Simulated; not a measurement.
Runs of the program on CuO. Symmetry: Cccm, No. 66, orthorhombic system. Conventional cell: a = 3.982 Å, b = 4.307 Å, c = 5.156 Å, α = 90.00°, β = 90.00°, γ = 90.00°. Cu (site symmetry 2/m) is surrounded by 4 O at 1.95 Å. Around O (site symmetry 222) lie 4 Cu at 1.95 Å. Measurements of this composition are mostly on another form, of space group No. 15.

```csv
task,level,U,cell,k mesh,cutoff (eV),points for each segment of the path,hubbard projectors,double counting,mesh quality,gap on the mesh (eV),pressure (GPa),relaxed volume (Å³/atom)
projected density of states,r2SCAN,-,as given,5 × 5 × 3,500,-,-,-,coarse,none,-5.1,-
band structure,LDA+U,Cu d U = 4.5 eV,as given,9 × 9 × 5,420,14,ortho-atomic (the default),fll (the default),not flagged,none,(b),-
relaxation of cell and atoms,LDA+U,Cu d U = 4.5 eV,relaxed,9 × 9 × 5,420,-,ortho-atomic (the default),fll (the default),not flagged,none,0.0,10.40
relaxation of cell and atoms,r2SCAN+D3(BJ),-,relaxed,9 × 9 × 5,500,-,-,-,not flagged,none,0.0,(a)
relaxation of cell and atoms,LDA,-,relaxed,9 × 9 × 5,420,-,-,-,not flagged,none,0.0,10.27
```

Alike in all rows: potentials or basis built-in PAW; no spin polarisation; smearing fermi-dirac 0.05 eV.

Problem. Estimate the missing entries.

Solution. (a) 10.60; (b) -9.8.

Caveats: some runs use coarse meshes; the run has no spin polarisation; the PAW data sets come from PBE, with cores solved anew for the run's functional, which leaves a small shift of forces and pressure; semilocal functionals often make such compounds metallic where correlation or magnetic order opens a gap, which also shifts bond lengths (some runs); the plane-wave basis is chosen anew once the cell has moved, so the energies of steps on either side of that aren't comparable (some runs); U without spin polarisation on a metal has little footing (some runs); pairwise dispersion overbinds metals, which lowers pressure and volume (some runs).

A k mesh can miss the band edges.

A gap of «none» marks a metal or a gap under the smearing width.

Not every run made on this cell is shown here.

Run times: 5 timed runs behind this (inputs of 4 atoms) took 6 s to 1.8 min of wall time each (median 31 s), on 2 threads of various Arm Neoverse and Intel Xeon processors. Among them: LDA+U band structure, 8.9 s; LDA+U cell relaxation, 31 s; r2SCAN+D3(BJ) cell relaxation, 40 s; LDA cell relaxation, 1.8 min. Launch command: `dft run input.yaml --threads 2 --pin off --max-ram 5632MiB --backend cpu --events-out ev --progress --plain --runs-dir out`. The times give a sense of scale, and aren't a controlled comparison. The hosts were shared with other jobs. The program was a development build.
